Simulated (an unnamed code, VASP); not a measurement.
## One calculation of CoH, two programs

```
CELL_PARAMETERS angstrom
0.00000 1.84296 1.84296
1.84296 0.00000 1.84296
1.84296 1.84296 0.00000
ATOMIC_POSITIONS crystal
Co 0.00000 0.00000 0.00000
H 0.50000 0.50000 0.50000
```

The cell comes from a database or a generator and needn't be the stable form of this composition.

Alike in both runs: task single point; functional PBE; k mesh 8 × 8 × 8; occupations gaussian, width 0.1 eV; collinear spin.

```csv
,VASP,unnamed code
version,VASP 6.6.1,unnamed code
potentials or method,"VASP PAW PBE potentials, release 64 (Co, H)","scalar-relativistic, plane waves, PAW"
plane-wave cutoff (eV),520,420
valence electrons in the cell,10,18
```

|  | VASP | unnamed code | unnamed code less VASP |
| --- | --- | --- | --- |
| gap on the k mesh at the Fermi level (eV) | none | none | - |
| pressure (GPa) | 2.8 | 3.3 | +0.47 |
| net moment per atom (μB) | 0.59 | 0.60 | +0.006 |
| size of the moment on the site where the two differ most (μB) | 1.22 | 1.19 | -0.030 |

Site moments also hang on the region over which each program counts them. A gap of «none» marks a metal or a gap that the smearing closes. With one functional, cell and mesh, what is left measures potentials, basis and numerics. The two sets of potentials don't hold the same shells in valence.

Caveats: the k mesh is coarse (spacing up to 0.37 Å⁻¹), so the values aren't converged.
